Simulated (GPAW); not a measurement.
## GaP: relaxation of cell and atoms with PBEsol

GaP:

```xyz
2
Lattice="0.0000 2.7252 2.7252 2.7252 0.0000 2.7252 2.7252 2.7252 0.0000" Properties=species:S:1:pos:R:3 pbc="T T T"
Ga    0.0000    0.0000    0.0000
P     4.0879    4.0879    4.0879
```

* Program: GPAW 26.7.0
* Task: relaxation of cell and atoms
* Functional: PBEsol
* Potentials or basis: PAW data sets generated in the run's folder for this functional
* Cutoff: 600 eV
* Basis: pw
* k mesh: 8 × 8 × 8
* Occupations: fermi-dirac, width 0.05 eV
* Spin: no spin polarisation
* Target pressure: 5 GPa
* Maxiter: 150
* Optimizer: BFGS
* Fmax: 0.02 eV/Å
* Max steps: 60
* Target pressure: 5 GPa
* Convergence: density=1e-05 forces=0.0001

```json
{
 "Relaxed volume": "19.54 Å³/atom",
 "Relaxed cell": "a = 3.809 Å, b = 3.809 Å, c = 3.809 Å, α = 60.00°, β = 60.00°, γ = 60.00°",
 "Space group after relaxing (to 0.05 Å)": "F-43m (No. 216)",
 "Energy change on relaxing (the enthalpy is what falls)": "+14.3 meV/atom",
 "Ionic steps": "3",
 "Pressure after relaxing": "5.1 GPa",
 "Band gap on the k mesh": "1.45 eV, indirect (least direct gap 2.11 eV)"
}
```

The path:
```
step  energy change (eV)  largest force (eV/Å)  pressure (GPa)  volume (Å³)
   1              0.0000                0.0000            1.54        40.48
   2              0.0047                0.0000            2.44        40.10
   3              0.0286                0.0000            5.11        39.09
```

Final structure:
```
Ga P
1.0
     0.00000    2.69367    2.69367
     2.69367    0.00000    2.69367
     2.69367    2.69367    0.00000
Ga P
1 1
Direct
  0.00000 0.00000 0.00000
  0.75000 0.75000 0.75000
```

Levels at points of the mesh, in eV from the valence-band top:
```csv
k point,band 1,band 2,band 3,band 4,band 5,band 6,band 7
"(0.00, 0.00, 0.00)",-12.76,0.00,0.00,0.00,2.11,3.86,3.86
"(0.50, 0.50, 0.00)",-9.78,-6.94,-2.82,-2.82,1.45,1.71,10.85
"(0.50, 0.50, 0.50)",-10.71,-6.86,-1.17,-1.17,1.75,4.67,4.67
```

Wall time 32 s on 1 thread of Arm Neoverse V1, on a shared host, peak memory 0.17 GiB.

Caveat: the data sets keep Ga 3d, Li 1s and Be 1s frozen, and some such compounds lay over 1.5 % in volume off other programs; the real-space grid changes only in steps as the cell moves. A k mesh can miss the band edges.
